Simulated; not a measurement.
## One structure, 3 elements: VO2, VS2, VSe2

Plane-wave DFT with scalar-relativistic PAW potentials, cutoff 420 eV, Γ-centred meshes chosen by cell and gap, Gaussian smearing with energies taken to zero width. Every cell was relaxed (cell and atoms) in a run of its own, within the symmetry of its start. Functional: PBE.

All members share space group P-3m1 and the same sites; only the element on one set of sites changes (O, S, Se). Members needn't be the stable form of their composition. Energies over the elements, where given, are against the elements' standard states in the same functional (H₂, N₂, O₂ and halogens uncorrected, Hg as a solid). The first member:

Space group P-3m1 (No. 164). a = 2.884 Å, b = 2.884 Å, c = 5.541 Å, α = 90.00°, β = 90.00°, γ = 120.00°
```
atom site symmetry x y z
   V    1a      -3m.  0.0000  0.0000  0.0000
   O    2d       3m.  0.6667  0.3333  0.8202
```

| compound | V (Å³/atom) | a (Å) | c (Å) | energy over elements (eV/atom) | largest moment (μB) |
| --- | --- | --- | --- | --- | --- |
| VO2 | 13.30 | 2.884 | 5.541 | -2.195 | 0.79 |
| VSe2 | 22.80 | 3.344 | 7.063 | -0.700 | 0.60 |

Predict the member with S.

V (Å³/atom) 19.45, a (Å) 3.191, c (Å) 6.618, energy over elements (eV/atom) -0.872, largest moment (μB) 0.42. Interpolating linearly in period between O and Se would give 18.05 Å³/atom (7.2 % too small), with -1.447 eV/atom over the elements. Over the whole series the volume grows at each step down the group; all are metallic on the mesh; binding against the elements weakens. Less electronegative, larger anions gain less from charge transfer and lattice energy, in line with the weaker binding.

Moments started parallel, and an antiferromagnetic order may lie lower. Each cell of VO2, VS2, VSe2 holds layers, and where no dispersion correction was added their binding is poorly described. Magnetic cells started from one order each; another order can shift an energy by tens of meV per atom.

Run times: 7 timed runs behind this needed 4.7 s to 3 min of wall time each (median 39 s), on 1 to 10 threads of Intel Xeon Platinum 8259CL (Skylake/Cascade Lake), where recorded. Launch command of the longest: `dft run input.yaml --threads 1 --pin off --max-ram 2560MiB --backend cpu --events-out ev --progress --plain --runs-dir out`. Some hosts were shared, so the times are rough. The program was a development build.
